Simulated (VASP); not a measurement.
Wanted: the native input for a VASP 6.6.1 run.

| Property | Result |
| --- | --- |
| Task | density of states |
| Functional | PBE |
| Potentials or basis | VASP PAW PBE potentials, release 64 (Mg, Se) |
| Cutoff | 520 eV |
| k mesh | 8 × 8 × 8 |
| Occupations | gaussian, width 0.02 eV |
| Spin | no spin polarisation |
| Dipole correction | no |
| k mesh for the DOS | 12 × 12 × 12 |
| Occupations for the DOS | tetrahedron |
| Further INCAR settings | ALGO = Normal; EDIFF = 1e-06; NBANDS = 11 |

MgSe:

```
CELL_PARAMETERS angstrom
0.00000 2.99750 2.99750
2.99750 0.00000 2.99750
2.99750 2.99750 0.00000
ATOMIC_POSITIONS crystal
Mg 0.00000 0.00000 0.00000
Se 0.25000 0.25000 0.25000
```

The cell comes from a database or a generator and needn't be the stable form of this composition.

These files were run (other wordings do the same):

POSCAR

```
MgSe
1.0
    0.0000000000      2.9974986268      2.9974986268
    2.9974986268      0.0000000000      2.9974986268
    2.9974986268      2.9974986268      0.0000000000
Mg Se
1 1
Direct
    0.0000000000      0.0000000000      0.0000000000
    0.2500000000      0.2500000000      0.2500000000
```

INCAR.step1

```
PREC = Accurate ; ENCUT = 520
EDIFF = 1E-6 ; ISMEAR = 0
SIGMA = 0.02 ; LREAL = False
LASPH = True ; NELM = 100
ALGO = Normal ; ISIF = 2
LWAVE = False ; LCHARG = True
GGA = PE ; NBANDS = 11
```

KPOINTS.step1

```
Automatic mesh
0
Gamma
  8 8 8
```

INCAR.step2

```
PREC = Accurate ; ENCUT = 520
EDIFF = 1E-6 ; ISMEAR = -5
SIGMA = 0.02 ; LREAL = False
LASPH = True ; NELM = 100
ALGO = Normal ; ISIF = 2
LWAVE = False ; LCHARG = False
GGA = PE ; LORBIT = 11
NBANDS = 11 ; NEDOS = 2001
ICHARG = 11
```

KPOINTS.step2

```
Automatic mesh
0
Gamma
  12 12 12
```

Potentials or basis: VASP PAW PBE potentials, release 64 (Mg, Se).

The run is started by

```console
$ cat potpaw_PBE.64/Mg/POTCAR potpaw_PBE.64/Se/POTCAR > POTCAR
$ cp INCAR.step1 INCAR
$ cp KPOINTS.step1 KPOINTS
$ mpirun -np 1 vasp_std > vasp.out
$ cp INCAR.step2 INCAR
$ cp KPOINTS.step2 KPOINTS
$ mpirun -np 1 vasp_std > vasp.out
```

It gave:

| Property | Result |
| --- | --- |
| Valence electrons inside the program's atomic spheres | Mg 0.33; Se 3.93 |

Wall time 15 s on 1 thread of Intel(R) Xeon(R) 6975P-C (Granite Rapids), with other jobs on the host, peak memory 0.19 GiB.
